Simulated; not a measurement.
# YAs: levels along high-symmetry lines

```
Y As
1.0
     0.00000    2.89300    2.89300
     2.89300    0.00000    2.89300
     2.89300    2.89300    0.00000
Y As
1 1
Cartesian
  0.0000 0.0000 0.0000
  2.8930 2.8930 2.8930
```

Atoms are numbered in the order listed.

The conventional cell has a = 5.786 Å, b = 5.786 Å, c = 5.786 Å, α = 90.00°, β = 90.00°, γ = 90.00°. Around Y (atom 1) lie 6 As at 2.89 Å. As (atom 2) is surrounded by 6 Y at 2.89 Å.

The cell is COD entry 9008767, as deposited and not checked against the literature; nothing was relaxed.

All numbers below come from DFT, PBEsol, all-electron LAPW, scalar-relativistic.

Numerical set-up: a Γ-centred 12×12×12 k mesh, Fermi–Dirac smearing of 0.05 eV, basis error target 0.25 meV/atom, no spin polarisation.

Points in fractions of the reciprocal vectors of this cell: Γ (0, 0, 0), X (0.5, 0, 0.5), U (0.625, 0.25, 0.625), K (0.375, 0.375, 0.75), L (0.5, 0.5, 0.5), W (0.5, 0.25, 0.75). The path joins them by straight lines in the order Γ–X–U–K–Γ–L–W–X; legs that retrace an earlier one aren't tabulated. Energies are in eV from the Fermi level.

(1) List the levels at L between -8 and 2 eV.

(2) List the levels at U between -8 and 2 eV.

(3) List the levels at Γ between -8 and 2 eV.

(4) What is the band gap?

Results:

(1) -4.39, -2.04 (×2).

(2) -2.74, -2.65, -1.45, 1.30.

(3) 0.50 (×3), 1.36 (×3).

(4) none: bands cross the Fermi level, a metal.

Timing: the run behind this (2 atoms in its input) took 41 s on one thread of Arm Neoverse V1, with a peak memory of 0.46 GiB. Command: `dft run input.yaml --threads 1 --pin off --max-ram 3072MiB --backend cpu --events-out ev --progress --plain --runs-dir out`. The host was shared with other jobs. The program was a development build.
